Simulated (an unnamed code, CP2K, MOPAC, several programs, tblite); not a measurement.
Energy against volume for HgF2 (started from an entry of an open crystallographic database), at fixed shape and fractional coordinates, computed by several methods (PBE and r2SCAN, where shown, with plane waves in the unnamed code); the cell shown is that of r2SCAN+rVV10. The symmetry is Fm-3m (No. 225, cubic); conventional cell a = 5.520 Å, 14.02 Å³ an atom. Hg is surrounded by 8 F at 2.39 Å; F is surrounded by 4 Hg at 2.39 Å. (Simulation; spin polarisation is off.) Energies count from each curve's lowest point; fits are third-order Birch-Murnaghan.

```xyz
3
Lattice="0.0000 2.7601 2.7601 2.7601 0.0000 2.7601 2.7601 2.7601 0.0000" Properties=species:S:1:pos:R:3 pbc="T T T"
Hg    0.0000    0.0000    0.0000
F     1.3800    1.3800    1.3800
F     4.1401    4.1401    4.1401
```

PM7 (MOPAC), on the shape of the cell shown, as a cluster of 96 atoms at the zone centre:

| V (Å³/atom) | E (meV/atom) |
| --- | --- |
| 12.336 | 0.00 |
| 13.177 | 100.20 |
| 14.018 | 219.00 |
| 14.859 | 345.60 |
| 15.700 | 478.85 |

The lowest point is an end point, so the minimum isn't bracketed.

light PBE (260 eV, its own mesh), on the shape of the cell shown:
```csv
V (Å³/atom),E (meV/atom)
12.896,122.21
13.457,29.10
14.018,38.41
14.579,47.02
15.139,37.17
15.700,0.00
```
The points scatter about a smooth fit, as a low cutoff and a light mesh can make them, so no fit is quoted.

Question: PBE/DZVP (CP2K), on the shape of the cell shown, gives
```
V (Å³/atom)  E (meV/atom)
     12.336        212.98
     13.177         91.92
     14.018         25.95
     14.859          0.00
     15.700          3.94
```
What equilibrium volume and bulk modulus follow?

Answer: V₀ = 15.14 Å³ an atom and B₀ = 91 GPa.

GFN1-xTB (tblite), on the shape of the cell shown, as a cluster of 96 atoms at the zone centre:

| V (Å³/atom) | E (meV/atom) |
| --- | --- |
| 12.336 | 0.00 |
| 13.177 | 54.31 |
| 14.018 | 116.79 |
| 14.859 | 185.04 |
| 15.700 | 257.30 |

The lowest point is an end point, so the minimum isn't bracketed.

GFN2-xTB (tblite), on the shape of the cell shown, as a cluster of 96 atoms at the zone centre:
```csv
V (Å³/atom),E (meV/atom)
12.336,4.62
13.177,0.00
14.018,2.14
14.859,9.39
15.700,21.25
```
V₀ = 13.32 Å³ an atom and B₀ = 19 GPa.

Wall times: PBE single point in the unnamed code (6 runs, 3 atoms), 0.36 to 0.49 s each on 2 threads. They ran on Arm Neoverse V1. The times give a sense of scale. The hosts were shared, and the unnamed code was a development build.
